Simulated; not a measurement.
Runs of the program on TiS2. The structure is trigonal, space group P-3m1 (No. 164). The conventional cell has a = 3.412 Å, b = 3.412 Å, c = 5.695 Å, α = 90.00°, β = 90.00°, γ = 120.00°. Ti (site symmetry -3m) has 6 S at 2.43 Å as nearest neighbours. Around S (site symmetry 3m) lie 3 Ti at 2.43 Å.

| task | level | potentials or basis | spin | U | fixed moment (μB) | cell | k mesh | cutoff (eV) | smearing | search for lower states | start of the occupations | double counting | hubbard projectors | scf convergence dr2 threshold | basis error allowed | other keys | mesh quality | gap on the mesh (eV) | pressure (GPa) | largest force (eV/Å) |
| --- | --- | --- | --- | --- | --- | --- | --- | --- | --- | --- | --- | --- | --- | --- | --- | --- | --- | --- | --- | --- |
| single point | PBE | all-electron LAPW, scalar-relativistic | off | - | - | as given | 6 × 6 × 4 | 230 | fermi-dirac 0.03 eV | - | - | - | - | - | 0.002 eV/atom | - | coarse | none | (b) | 0.13 |
| relaxation of cell and atoms | r2SCAN-PBE | all-electron LAPW, scalar-relativistic | collinear, ferromagnetic start | - | - | relaxed from: cell strained at random at fixed volume | 6 × 6 × 4 | - | fermi-dirac 0.01 eV | off | - | - | - | - | 0.001 eV/atom | - | coarse | 0.39 | 0.0 | - |
| projected density of states | revPBE+D4 | all-electron LAPW, relativistic spinors | SOC, no magnetisation | - | - | as given | 7 × 7 × 4 | 220 | fermi-dirac 0.05 eV | - | - | - | - | - | 0.001 eV/atom | basis.ecutwfc = 220 | coarse | - | (a) | 0.11 |
| relaxation of the atoms | PBEsol+D3(BJ)+U | all-electron LAPW, relativistic spinors | SOC, no magnetisation | Ti d U = 6 eV | - | atoms relaxed from: cell strained at random | 5 × 5 × 3 | - | cold 0.05 eV | - | auto | fll | ortho-atomic | 1e-09 | 0.0005 eV/atom | scf.convergence.dr2_threshold = 1e-09 | coarse | 0.58 | 0.9 | 0.01 |
| band structure | revPBE | all-electron LAPW, inner shells corrected to Dirac's equation | collinear, program default start, total moment locked | - | 0.0 | as given | 9 × 9 × 5 | 251 | fermi-dirac 0.15 eV | off | - | - | - | - | 0.001 eV/atom | - | not flagged | - | - | 0.07 |

Question: Fill in the values left out.

Answer: (a) -2.9; (b) 0.5.

Caveats: some runs use coarse meshes; the k mesh is thin for a metal, which can move the energy by tens of meV per atom (some runs); the starting moments weren't kept (some runs); pairwise dispersion overbinds metals, which lowers pressure and volume (some runs); U is the effective U less J, on atomic orbitals that reach past the spheres (some runs); an odd mesh through Γ misses points on the zone boundary, where band edges often lie (some runs); the total moment is fixed, so each spin has its own Fermi level (some runs).

A gap of «none» marks a metal or a gap under the smearing width.

The runs don't all hold the same shells in valence.

Timing: 5 timed runs behind this (inputs of 3 atoms) took 3.2 s to 3.1 min of wall time each (median 62 s), on 2 threads of AMD EPYC 7R43 (Zen 3) or Intel Xeon Platinum 8488C (Sapphire Rapids). For example: PBE single point, 3.2 s; revPBE band structure, 13 s; r2SCAN-PBE cell relaxation, 2.3 min; PBEsol+D3(BJ)+U relaxation with spin-orbit coupling, 3.1 min. Launch command: `dft run input.yaml --threads 2 --pin off --max-ram 6144MiB --backend cpu --events-out ev --progress --plain --runs-dir out`. Each time covers all that its run computed. The hosts were shared, and the program was a development build.
